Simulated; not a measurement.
# PdTe2: the cell at several levels of theory, part 2 of 2

The system is PdTe2 built on the CdI2 prototype, a generated structure that needn't be the ground state.

Plane waves.

### 3 Relaxation with r2SCAN+rVV10

It starts from the cell of step 2.

Input file input.yaml:

```yaml
crystal:
  lattice:
    - [4.0473132283, 0.0, 0.0]
    - [-2.0236566141, 3.5050760728, 0.0]
    - [0.0, 0.0, 5.0606483115]
  atoms:
    - { symbol: Pd, position: [0.0, 0.0, 0.0] }
    - { symbol: Te, position: [0.3333333333, 0.6666666667, 0.2710144549] }
    - { symbol: Te, position: [0.6666666667, 0.3333333333, 0.7289855451] }
kpoints:
  mp_grid: { grid: [6, 6, 4] }
hamiltonian:
  xc: r2scan
  dispersion: rvv10
scf:
  occupations: { method: fermi_dirac, width: 0.02 }
relax:
  f_tol: 0.005
  cell: {}
```

Started as:

```bash
> dft run input.yaml --threads 4 --pin off --max-ram 7372MiB --backend cpu --events-out ev --progress --plain --runs-dir out
```

The log of the run:

```text
Warning: RAYON_NUM_THREADS=4 ignored (pool sized by the plan → 4); use --threads N
Engine: dft, x86_64-unknown-linux-gnu
Pseudopotentials: kind: paw
Pseudopotential: Pd, paw, valence charge 18, recommended cutoff 500 eV (meta_gga), Pd.paw
Pseudopotential: Te, paw, valence charge 16, recommended cutoff 500 eV (meta_gga), Te.paw
Functional definition: r2SCAN+rVV10
  parameter k0 = 0.174
  parameter k1 = 0.065
  parameter a1 = 4.9479
  exchange = r2scan_x(k0 = k0, k1 = k1, a1 = a1)
  correlation = r2scan_c + rvv10(11.95, 0.0093)
Crystal: 3 atoms, lattice volume = 71.791 Å³
Basis set: ecut = 500 eV, 1825 PW (Γ), exchange–correlation on 144×144×180 points (64 copies of the dense FFT grid, shifted against one another)
Bands: 30, of which v1, the nominal top of the filled ones, is band 25 counted from 1 (24 counted from 0)
Symmetry: 12 space group operations
Space group: P-3m1 (ITA 164), of the structure as read, at distance tolerance 4.2e-5 Å
k-points: 24 of 144
Non-local potential: Pd, projectors of the file, l = 0: 2, l = 1: 2, l = 2: 2, l = 3: 1
Non-local potential: Te, projectors of the file, l = 0: 2, l = 1: 2, l = 2: 2, l = 3: 2
PAW form: soft (Blöchl's): semilocal exchange-correlation on the pseudo side does not see the compensation charge
rVV10 density: all electrons in the spheres
PAW frozen core: Pd, regenerated for the run's functional (the file was generated under x = pbe(κ = 0.804, μ = 0.2195149727645171), c = pbe(β = 0.06672455060314922))
PAW frozen core: Te, regenerated for the run's functional (the file was generated under x = pbe(κ = 0.804, μ = 0.2195149727645171), c = pbe(β = 0.06672455060314922))
PAW one-centre angular grid: Pd, 590 points (default); XC on 160 Gauss nodes
PAW one-centre angular grid: Te, 590 points (default); XC on 160 Gauss nodes
Initial density: superposition of atomic densities (neutral atoms: chi_scale 0, normalization atom), corrected by the library's trained network
Initial wavefunctions: pseudopotential atomic-orbital guess
Functional: x = r2scan, c = r2scan + rvv10(b = 11.95, C = 0.0093); τ floored in thin density (d = 2e-4 eV/Å³)
SCF iter   1: F=—  HF=-20970.709565 eV  |F-HF|=—  |Δ(HF+E_count)|=         —  Δρ=6.41e-3  dr2=9.41e-3  dr2_τ=1.80e-2  ethr=1.77e-3  ⟨swp⟩=7.0  Hψ=3222  notcnv=0
preconditioner: auto → Resta (q_TF=auto, 2.569 Å⁻¹)  ε∞=5.8  [insulator: Δε(μ)=0.099 eV  Ē_g=9.350 eV  σ=0.020 eV  W_gap=0.56  n_scr=22 (ndim 8)  ℏωp=20.6 eV  f_vac=0.009  D(μ)=3.14/eV (n_scr^D=22)  ε∞_Penn≈5.8]
SCF iter   2: F=—  HF=-20970.742990 eV  |F-HF|=—  |Δ(HF+E_count)|=   3.34e-2  Δρ=3.78e-3  dr2=3.11e-3  dr2_τ=2.68e-4  ethr=1.88e-5  ⟨swp⟩=2.7  Hψ=1614  notcnv=0  defer=14
SCF iter   3: F=—  HF=-20970.743809 eV  |F-HF|=—  |Δ(HF+E_count)|=   8.20e-4  Δρ=1.58e-3  dr2=1.63e-3  dr2_τ=1.59e-4  ethr=6.22e-6  ⟨swp⟩=2.0  Hψ=1412  notcnv=0  defer=14
SCF iter   4: F=—  HF=-20970.743838 eV  |F-HF|=—  |Δ(HF+E_count)|=   2.83e-5  Δρ=3.20e-4  dr2=6.65e-5  dr2_τ=3.94e-6  ethr=3.26e-6  ⟨swp⟩=2.1  Hψ=881  notcnv=0  defer=14
SCF iter   5: F=—  HF=-20970.743869 eV  |F-HF|=—  |Δ(HF+E_count)|=   3.17e-5  Δρ=1.19e-4  dr2=1.61e-5  dr2_τ=4.38e-7  ethr=1.33e-7  ⟨swp⟩=2.0  Hψ=1174  notcnv=0  defer=14
SCF iter   6: F=—  HF=-20970.743872 eV  |F-HF|=—  |Δ(HF+E_count)|=   2.34e-6  Δρ=3.73e-5  dr2=1.11e-6  dr2_τ=2.92e-8  ethr=3.21e-8  ⟨swp⟩=2.0  Hψ=897  notcnv=0  defer=14
SCF iter   7: F=-20970.743872 eV  HF=-20970.743872 eV  |F-HF|=9.79e-9  |Δ(HF+E_count)|=   3.10e-8  Δρ=6.96e-6  dr2=3.35e-8  dr2_τ=1.84e-9  ethr=2.00e-10  ⟨swp⟩=3.2  Hψ=2980  notcnv=0
SCF 1 converged in 7 iterations: F = -20970.743872 eV  dr2 = 3.35e-8
relax step   1: F+E_penalty+E_count = -20970.74387176 eV  Δ(F+E_penalty+E_count) = +0.000e0 eV  max|allowed force component| = 1.487e-1 eV/Å  Δτ_max = 0.0000 Å  P = +1.168 GPa  Ω = 71.791 Å³  (7 SCF iters, dr2 threshold 1.00e-7 eV, accepted)
Crystal: 3 atoms, lattice volume = 77.605 Å³
Basis set: ecut = 500 eV, 1969 PW (Γ), exchange–correlation on 144×144×180 points (64 copies of the dense FFT grid, shifted against one another)
rVV10 density: all electrons in the spheres
Initial density: handed on by an earlier stage of this run
Initial wavefunctions: those handed on with the density
iter 1 solved again at ethr=2.14e-4 eV; its pass at ethr=3.10e-3 eV (dr2=1.07e-1 eV) is discarded
SCF iter   1: F=—  HF=-20969.898652 eV  |F-HF|=—  |Δ(HF+E_count)|=         —  Δρ=9.47e-3  dr2=1.07e-1  dr2_τ=4.83e-1  ethr=2.14e-4  ⟨swp⟩=1.5  Hψ=4034  notcnv=0
preconditioner: auto → LDOS  [metal: Δε(μ)=0.015 eV  Ē_g=9.108 eV  σ=0.020 eV  W_gap=0.19  n_scr=22 (ndim 8)  ℏωp=19.8 eV  f_vac=0.027  D(μ)=5.76/eV (n_scr^D=60)  β→1.0]
SCF iter   2: F=—  HF=-20970.695051 eV  |F-HF|=—  |Δ(HF+E_count)|=   7.96e-1  Δρ=5.63e-3  dr2=2.96e-2  dr2_τ=1.97e-3  ethr=2.14e-4  ⟨swp⟩=3.0  Hψ=1484  notcnv=0
SCF iter   3: F=—  HF=-20970.688867 eV  |F-HF|=—  |Δ(HF+E_count)|=   6.18e-3  Δρ=2.31e-3  dr2=3.98e-3  dr2_τ=2.17e-4  ethr=5.92e-5  ⟨swp⟩=3.0  Hψ=1469  notcnv=0  defer=5
SCF iter   4: F=—  HF=-20970.689290 eV  |F-HF|=—  |Δ(HF+E_count)|=   4.23e-4  Δρ=1.13e-3  dr2=9.03e-4  dr2_τ=5.22e-5  ethr=7.97e-6  ⟨swp⟩=2.0  Hψ=1358  notcnv=0  defer=5
SCF iter   5: F=—  HF=-20970.689178 eV  |F-HF|=—  |Δ(HF+E_count)|=   1.12e-4  Δρ=4.90e-4  dr2=3.18e-4  dr2_τ=5.34e-6  ethr=1.81e-6  ⟨swp⟩=2.0  Hψ=1223  notcnv=0  defer=5
SCF iter   6: F=—  HF=-20970.689140 eV  |F-HF|=—  |Δ(HF+E_count)|=   3.78e-5  Δρ=2.82e-4  dr2=8.63e-5  dr2_τ=1.45e-6  ethr=6.35e-7  ⟨swp⟩=1.5  Hψ=736  notcnv=0  defer=5
SCF iter   7: F=—  HF=-20970.689126 eV  |F-HF|=—  |Δ(HF+E_count)|=   1.46e-5  Δρ=6.65e-5  dr2=4.95e-6  dr2_τ=6.39e-8  ethr=1.73e-7  ⟨swp⟩=2.0  Hψ=807  notcnv=0  defer=5
SCF iter   8: F=—  HF=-20970.689125 eV  |F-HF|=—  |Δ(HF+E_count)|=   2.08e-7  Δρ=1.73e-5  dr2=3.96e-7  dr2_τ=4.90e-9  ethr=9.90e-9  ⟨swp⟩=2.2  Hψ=913  notcnv=0  defer=5
SCF iter   9: F=-20970.689125 eV  HF=-20970.689125 eV  |F-HF|=3.23e-8  |Δ(HF+E_count)|=   2.56e-8  Δρ=6.01e-6  dr2=4.01e-8  dr2_τ=1.04e-9  ethr=6.00e-10  ⟨swp⟩=4.8  Hψ=2341  notcnv=0
SCF 2 converged in 9 iterations: F = -20970.689125 eV  dr2 = 4.01e-8
relax step   2: F+E_penalty+E_count = -20970.68912534 eV  Δ(F+E_penalty+E_count) = +5.475e-2 eV  max|allowed force component| = 5.131e-1 eV/Å  Δτ_max = 0.1361 Å  P = -1.010 GPa  Ω = 77.605 Å³  energy of the carried Pulay correction = -2.493e-3 eV  (9 SCF iters, dr2 threshold 3.00e-7 eV, rejected (line search))
Crystal: 3 atoms, lattice volume = 73.927 Å³
Basis set: ecut = 500 eV, 1885 PW (Γ), exchange–correlation on 144×144×180 points (64 copies of the dense FFT grid, shifted against one another)
rVV10 density: all electrons in the spheres
iter 1 solved again at ethr=1.95e-5 eV; its pass at ethr=3.10e-3 eV (dr2=9.75e-3 eV) is discarded
SCF iter   1: F=—  HF=-20970.604524 eV  |F-HF|=—  |Δ(HF+E_count)|=         —  Δρ=4.98e-3  dr2=9.90e-3  dr2_τ=2.33e-1  ethr=1.95e-5  ⟨swp⟩=2.0  Hψ=4113  notcnv=0
preconditioner: auto → Kerker (q_TF=auto, 2.556 Å⁻¹)  [metal: Δε(μ)=0.036 eV  Ē_g=9.243 eV  σ=0.020 eV  W_gap=0.36  n_scr=22 (ndim 8)  ℏωp=20.3 eV  f_vac=0.008  D(μ)=2.38/eV (n_scr^D=20)]
SCF iter   2: F=—  HF=-20970.756289 eV  |F-HF|=—  |Δ(HF+E_count)|=   1.52e-1  Δρ=3.26e-3  dr2=4.50e-3  dr2_τ=1.53e-4  ethr=1.95e-5  ⟨swp⟩=3.1  Hψ=1617  notcnv=0
SCF iter   3: F=—  HF=-20970.757155 eV  |F-HF|=—  |Δ(HF+E_count)|=   8.66e-4  Δρ=1.52e-3  dr2=1.24e-3  dr2_τ=5.29e-5  ethr=8.99e-6  ⟨swp⟩=2.1  Hψ=840  notcnv=0
SCF iter   4: F=—  HF=-20970.757505 eV  |F-HF|=—  |Δ(HF+E_count)|=   3.50e-4  Δρ=5.89e-4  dr2=1.84e-4  dr2_τ=1.46e-5  ethr=2.48e-6  ⟨swp⟩=2.0  Hψ=894  notcnv=0
SCF iter   5: F=—  HF=-20970.757531 eV  |F-HF|=—  |Δ(HF+E_count)|=   2.64e-5  Δρ=1.65e-4  dr2=3.16e-5  dr2_τ=1.40e-6  ethr=3.68e-7  ⟨swp⟩=2.0  Hψ=1292  notcnv=0
SCF iter   6: F=—  HF=-20970.757531 eV  |F-HF|=—  |Δ(HF+E_count)|=  2.66e-10  Δρ=4.63e-5  dr2=2.85e-6  dr2_τ=3.91e-8  ethr=6.31e-8  ⟨swp⟩=2.5  Hψ=1080  notcnv=0
SCF iter   7: F=—  HF=-20970.757535 eV  |F-HF|=—  |Δ(HF+E_count)|=   3.78e-6  Δρ=1.81e-5  dr2=3.33e-7  dr2_τ=1.19e-8  ethr=5.70e-9  ⟨swp⟩=2.0  Hψ=984  notcnv=0
SCF iter   8: F=—  HF=-20970.757535 eV  |F-HF|=—  |Δ(HF+E_count)|=   4.67e-8  Δρ=6.23e-6  dr2=4.19e-8  dr2_τ=1.01e-9  ethr=6.67e-10  ⟨swp⟩=2.0  Hψ=970  notcnv=0
SCF iter   9: F=—  HF=-20970.757535 eV  |F-HF|=—  |Δ(HF+E_count)|=   5.11e-9  Δρ=2.07e-6  dr2=5.42e-9  dr2_τ=1.58e-10  ethr=8.38e-11  ⟨swp⟩=2.0  Hψ=981  notcnv=0
SCF iter  10: F=—  HF=-20970.757535 eV  |F-HF|=—  |Δ(HF+E_count)|=  4.11e-10  Δρ=4.55e-7  dr2=2.47e-10  dr2_τ=4.49e-12  ethr=1.08e-11  ⟨swp⟩=2.0  Hψ=978  notcnv=0
SCF iter  11: F=—  HF=-20970.757535 eV  |F-HF|=—  |Δ(HF+E_count)|=  1.46e-11  Δρ=2.46e-7  dr2=6.74e-11  dr2_τ=1.89e-12  ethr=1.00e-12  ⟨swp⟩=2.4  Hψ=1203  notcnv=0
SCF iter  12: F=-20970.757535 eV  HF=-20970.757535 eV  |F-HF|=3.64e-12  |Δ(HF+E_count)|=  7.28e-12  Δρ=7.63e-8  dr2=4.56e-12  dr2_τ=1.80e-13  ethr=1.00e-12  ⟨swp⟩=6.2  Hψ=3128  notcnv=0
SCF 3 converged in 12 iterations: F = -20970.757535 eV  dr2 = 4.56e-12
relax step   3: F+E_penalty+E_count = -20970.75753526 eV  Δ(F+E_penalty+E_count) = -1.366e-2 eV  max|allowed force component| = 5.456e-2 eV/Å  Δτ_max = 0.0354 Å  P = -0.396 GPa  Ω = 73.927 Å³  energy of the carried Pulay correction = -9.391e-4 eV  (12 SCF iters, accepted)
Crystal: 3 atoms, lattice volume = 73.809 Å³
Basis set: ecut = 500 eV, 1861 PW (Γ), exchange–correlation on 144×144×180 points (64 copies of the dense FFT grid, shifted against one another)
rVV10 density: all electrons in the spheres
iter 1 solved again at ethr=6.19e-7 eV; its pass at ethr=3.10e-3 eV (dr2=3.10e-4 eV) is discarded
SCF iter   1: F=—  HF=-20970.757216 eV  |F-HF|=—  |Δ(HF+E_count)|=         —  Δρ=6.21e-4  dr2=3.48e-4  dr2_τ=1.06e-3  ethr=6.19e-7  ⟨swp⟩=2.5  Hψ=3712  notcnv=0
preconditioner: auto → LDOS  [metal: Δε(μ)=0.031 eV  Ē_g=9.252 eV  σ=0.020 eV  W_gap=0.34  n_scr=22 (ndim 8)  ℏωp=20.3 eV  f_vac=0.011  D(μ)=1.92/eV (n_scr^D=20)  β→1.0]
SCF iter   2: F=—  HF=-20970.758325 eV  |F-HF|=—  |Δ(HF+E_count)|=   1.11e-3  Δρ=2.16e-4  dr2=1.91e-5  dr2_τ=9.65e-6  ethr=6.19e-7  ⟨swp⟩=2.0  Hψ=1307  notcnv=0
SCF iter   3: F=—  HF=-20970.758324 eV  |F-HF|=—  |Δ(HF+E_count)|=   9.93e-7  Δρ=1.08e-4  dr2=9.04e-6  dr2_τ=2.88e-7  ethr=3.82e-8  ⟨swp⟩=2.0  Hψ=1320  notcnv=0
SCF iter   4: F=—  HF=-20970.758323 eV  |F-HF|=—  |Δ(HF+E_count)|=   8.62e-7  Δρ=3.80e-5  dr2=1.75e-6  dr2_τ=3.90e-8  ethr=1.81e-8  ⟨swp⟩=2.3  Hψ=1017  notcnv=0
SCF iter   5: F=-20970.758323 eV  HF=-20970.758323 eV  |F-HF|=1.21e-7  |Δ(HF+E_count)|=   2.42e-7  Δρ=1.49e-5  dr2=1.65e-7  dr2_τ=3.93e-9  ethr=6.00e-10  ⟨swp⟩=3.0  Hψ=2852  notcnv=0
SCF 4 converged in 5 iterations: F = -20970.758323 eV  dr2 = 1.65e-7
relax step   4: F+E_penalty+E_count = -20970.75832313 eV  Δ(F+E_penalty+E_count) = -7.879e-4 eV  max|allowed force component| = 9.590e-3 eV/Å  Δτ_max = 0.0057 Å  P = -0.027 GPa  Ω = 73.809 Å³  energy of the carried Pulay correction = -8.877e-4 eV  (5 SCF iters, dr2 threshold 3.00e-7 eV, accepted)
Crystal: 3 atoms, lattice volume = 73.758 Å³
rVV10 density: all electrons in the spheres
iter 1 solved again at ethr=1.15e-8 eV; its pass at ethr=3.10e-3 eV (dr2=5.74e-6 eV) is discarded
SCF iter   1: F=—  HF=-20970.758315 eV  |F-HF|=—  |Δ(HF+E_count)|=         —  Δρ=1.01e-4  dr2=7.62e-6  dr2_τ=5.71e-5  ethr=1.15e-8  ⟨swp⟩=3.0  Hψ=3824  notcnv=0
preconditioner: auto → LDOS  [metal: Δε(μ)=0.028 eV  Ē_g=9.256 eV  σ=0.020 eV  W_gap=0.31  n_scr=22 (ndim 8)  ℏωp=20.3 eV  f_vac=0.011  D(μ)=1.96/eV (n_scr^D=20)  β→1.0]
SCF iter   2: F=—  HF=-20970.758376 eV  |F-HF|=—  |Δ(HF+E_count)|=   6.14e-5  Δρ=4.96e-5  dr2=1.58e-6  dr2_τ=1.81e-7  ethr=1.15e-8  ⟨swp⟩=2.2  Hψ=1328  notcnv=0
SCF iter   3: F=—  HF=-20970.758376 eV  |F-HF|=—  |Δ(HF+E_count)|=   2.78e-8  Δρ=2.55e-5  dr2=5.59e-7  dr2_τ=1.13e-8  ethr=3.16e-9  ⟨swp⟩=2.0  Hψ=1320  notcnv=0
SCF iter   4: F=—  HF=-20970.758376 eV  |F-HF|=—  |Δ(HF+E_count)|=   2.60e-8  Δρ=1.03e-5  dr2=8.60e-8  dr2_τ=5.81e-9  ethr=1.12e-9  ⟨swp⟩=3.0  Hψ=1382  notcnv=0
SCF iter   5: F=—  HF=-20970.758376 eV  |F-HF|=—  |Δ(HF+E_count)|=   1.83e-8  Δρ=3.87e-6  dr2=8.06e-9  dr2_τ=5.70e-10  ethr=1.72e-10  ⟨swp⟩=2.0  Hψ=1217  notcnv=0
SCF iter   6: F=-20970.758376 eV  HF=-20970.758376 eV  |F-HF|=5.02e-10  |Δ(HF+E_count)|=   1.43e-9  Δρ=1.75e-6  dr2=1.68e-9  dr2_τ=6.59e-11  ethr=1.46e-11  ⟨swp⟩=4.8  Hψ=2339  notcnv=0
SCF 5 converged in 6 iterations: F = -20970.758376 eV  dr2 = 1.68e-9
relax step   5: F+E_penalty+E_count = -20970.75837625 eV  Δ(F+E_penalty+E_count) = -5.312e-5 eV  max|allowed force component| = 1.415e-3 eV/Å  Δτ_max = 0.0013 Å  P = +0.007 GPa  Ω = 73.758 Å³  energy of the carried Pulay correction = -8.659e-4 eV  (6 SCF iters, dr2 threshold 7.29e-9 eV, accepted)
rVV10 density: all electrons in the spheres
Initial wavefunctions: pseudopotential atomic-orbital guess (no wavefunctions were taken with the density)
iter 1 solved again at ethr=4.71e-8 eV; its pass at ethr=3.10e-3 eV (dr2=2.35e-5 eV) is discarded
SCF iter   1: F=—  HF=-20970.759333 eV  |F-HF|=—  |Δ(HF+E_count)|=         —  Δρ=9.12e-5  dr2=7.18e-7  dr2_τ=4.84e-6  ethr=4.71e-8  ⟨swp⟩=4.1  Hψ=5318  notcnv=0
preconditioner: auto → LDOS  [metal: Δε(μ)=0.028 eV  Ē_g=9.256 eV  σ=0.020 eV  W_gap=0.30  n_scr=22 (ndim 8)  ℏωp=20.3 eV  f_vac=0.011  D(μ)=1.96/eV (n_scr^D=20)  β→1.0]
SCF iter   2: F=—  HF=-20970.759338 eV  |F-HF|=—  |Δ(HF+E_count)|=   5.11e-6  Δρ=2.55e-5  dr2=3.65e-7  dr2_τ=3.59e-8  ethr=1.44e-9  ⟨swp⟩=2.0  Hψ=1320  notcnv=0
SCF iter   3: F=—  HF=-20970.759338 eV  |F-HF|=—  |Δ(HF+E_count)|=   8.85e-8  Δρ=4.68e-6  dr2=1.40e-8  dr2_τ=4.84e-9  ethr=7.30e-10  ⟨swp⟩=2.0  Hψ=1312  notcnv=0
SCF iter   4: F=—  HF=-20970.759338 eV  |F-HF|=—  |Δ(HF+E_count)|=   1.34e-9  Δρ=2.15e-6  dr2=4.04e-9  dr2_τ=6.53e-11  ethr=2.81e-11  ⟨swp⟩=2.0  Hψ=1321  notcnv=0
SCF iter   5: F=—  HF=-20970.759338 eV  |F-HF|=—  |Δ(HF+E_count)|=  3.67e-10  Δρ=1.27e-6  dr2=1.51e-9  dr2_τ=4.16e-11  ethr=8.08e-12  ⟨swp⟩=2.5  Hψ=1271  notcnv=0
SCF iter   6: F=—  HF=-20970.759338 eV  |F-HF|=—  |Δ(HF+E_count)|=  2.26e-10  Δρ=2.81e-7  dr2=6.46e-11  dr2_τ=1.43e-12  ethr=3.01e-12  ⟨swp⟩=2.8  Hψ=1219  notcnv=0
SCF iter   7: F=-20970.759338 eV  HF=-20970.759338 eV  |F-HF|=0.00e0  |Δ(HF+E_count)|=  7.28e-12  Δρ=4.82e-8  dr2=2.12e-12  dr2_τ=6.69e-14  ethr=1.00e-12  ⟨swp⟩=6.0  Hψ=3078  notcnv=0
SCF 6 converged in 7 iterations: F = -20970.759338 eV  dr2 = 2.12e-12
relax step   6: F+E_penalty+E_count = -20970.75933775 eV  Δ(F+E_penalty+E_count) = -9.615e-4 eV  max|allowed force component| = 1.433e-3 eV/Å  Δτ_max = 0.0000 Å  P = +0.014 GPa  Ω = 73.758 Å³  stress off target by 2.84e-2 GPa  SCF on the basis re-selected at this cell (its energy is not comparable with the rows above)  (7 SCF iters)
basis re-selected at this cell: Δ(F+E_penalty+E_count) = -9.615e-4 eV, ΔP = +0.007 GPa vs the last step (what re-selecting the basis moved, of the pressure what is left beyond the Pulay correction that the steps carried, after the strain that the cell walked since its last selection, with what the two solves' SCF thresholds leave and, on support functions, any second-order correction that the steps lacked; it is no measure of the basis error at this ecutwfc). This SCF's stress stands 2.84e-2 GPa from its target on what of the cell is left free (relax.cell.stress_tol is 5.00e-2 GPa) and its largest allowed force component is 1.43e-3 eV/Å (relax.f_tol is 5.00e-3 eV/Å): within both
SCF converged after 7 iterations
Free energy (F): -20970.759338 eV
Harris-Foulkes:  -20970.759338 eV  (|F-HF|=0.00e0)
Internal energy: -20970.756911 eV  (E = F + TS)
E sigma→0 (E₀):  -20970.758125 eV
Entropy (-TS):   -0.002426 eV (-0.809 meV/atom)
Fermi energy:    12.626877 eV
--- Per-component energies (eV) ---
  E_band       = -738.000956
  E_kinetic    = 875.742242
  E_local      = -4788.489405  (includes V_loc(G=0)·N_el)
  E_nonlocal   = -404.136675
  E_hartree    = 2567.081006
  E_xc         = -385.462860
  E_vxc        = -456.040845  (∫ρ·V_xc dr)
  E_paw        = -13144.777567  (= ΣΔE_a)
  E_vpaw       = -1130.204793  (= ΣTr[D̂ρ^β])
  E_aug_tail   = 0.000104  (compensation charges beyond the density's cutoff)
  E_vtau       = 30.966487  (kinetic-family band-sum trace: ∫τ·v_τ [+ j·A + Jᵃ·Aᵃ] dr)
  E_ewald      = -5690.831381
  E_core_change = 0.117624  (= ΣΔE_core)
  E_smearing   = -0.002426  (= −TS)
  E_closure    = -0.000000  (closes the sum)
  Σ components = -20970.759338   (vs F -20970.759338, Δ=0.00e0)
--- Forces (eV/Å), atoms counted from 1 ---
  atom   1  Pd     0.00000000     0.00000000     0.00000000
  atom   2  Te    -0.00000000     0.00000000     0.00143281
  atom   3  Te     0.00000000    -0.00000000    -0.00143281
  max |Σ_I F_I| component: 5.78e-19 eV/Å
--- Stress (GPa, compression-positive) ---
        0.007156      -0.000000      -0.000000
        0.000000       0.007156       0.000000
       -0.000000       0.000000       0.028356
  P = ⅓ Tr σ = 0.0142 GPa (0.142 kbar)
--- Relaxed structure (5 steps of the walk, 4 accepted, 1 SCFs on fresh bases) ---
  F+E_penalty+E_count = -20970.75933775 eV   max|allowed force component| = 1.433e-3 eV/Å   (the final SCF, on the basis selected at the relaxed cell)
  cell:  # Å, volume = 73.7583 Å³
    - [4.0536363188809545, -2.8912678614761738e-11, -1.0024819275422118e-17]
    - [-2.026818159415438, 3.5105520298686006, -7.703719777548943e-34]
    - [-1.253475623892723e-17, -7.236944888651778e-18, 5.183111303477899]
  atoms:
    - { symbol: Pd, position: [-1.0220352327166246e-34, -4.5789066685446763e-35, 0.0] }
    - { symbol: Te, position: [0.3333333333333332, 0.6666666666666664, 0.26315604103329593] }
    - { symbol: Te, position: [0.6666666666666665, 0.33333333333333326, 0.7368439589667038] }
```

Wall time 18 s (4 threads of Intel Xeon Platinum 8488C (Sapphire Rapids), shared host); peak memory 0.77 GiB.

The steps:

| step | energy change (meV/atom) | largest force (eV/Å) | pressure (GPa) | volume (Å³/atom) |
| --- | --- | --- | --- | --- |
| 1 | 0.0 | 0.1487 | 1.17 | 23.930 |
| 2* | 18.2 | 0.5131 | -1.01 | 25.868 |
| 3 | -4.6 | 0.0546 | -0.40 | 24.642 |
| 4 | -4.8 | 0.0096 | -0.03 | 24.603 |
| 5 | -4.8 | 0.0014 | 0.01 | 24.586 |
| 6 | -5.2 | 0.0014 | 0.01 | 24.586 |

A star marks a trial step that the optimiser took back.

Step 6 solves the same cell on a plane-wave basis chosen anew, so the energy can jump there without a move.

The table lists every geometry solved, with passes on a fresh basis, whose energies don't compare exactly with the rows above.

|  | before | after | change |
| --- | --- | --- | --- |
| a (Å) | 4.047 | 4.054 | +0.16 % |
| c (Å) | 5.061 | 5.183 | +2.42 % |
| volume (Å³/atom) | 23.930 | 24.586 | +2.74 % |
| shortest distance (Å) | 2.709 | 2.709 | -0.02 % |
| space group | P-3m1 | P-3m1 | same |

### 4 Results

The summary covers parts 1 to 2.

```
       level  a (Å)  c (Å)  volume (Å³/atom)  space group  SCF geometries
  PBE-D3(BJ)  4.047  5.061            23.930        P-3m1               9
r2SCAN+rVV10  4.054  5.183            24.586        P-3m1               6
```

The first relaxation changed the volume by -26.9 % from the start. PBE-D3(BJ) gives the smallest cell and r2SCAN+rVV10 the largest; they differ by 2.7 % in volume, a mean of 0.9 % in length. A measured a is 4.0368 Å (300 K; powder; “Electronic transport properties of intermediately coupled superconductors: PdTe2 and Cu0.04PdTe2”, 2017, arxiv:1704.07194); the misses are PBE-D3(BJ) +0.3 %, r2SCAN+rVV10 +0.4 %. 2 values of this kind are on record in papers (4.0368 to 4.037 Å); this one was drawn at random. A measured c is 5.1319 Å (300 K; powder; “Electronic transport properties of intermediately coupled superconductors: PdTe2 and Cu0.04PdTe2”, 2017, arxiv:1704.07194); the misses are PBE-D3(BJ) -1.4 %, r2SCAN+rVV10 +1.0 %. The calculation is for a static lattice, without the thermal expansion and zero-point motion that a measured cell holds.
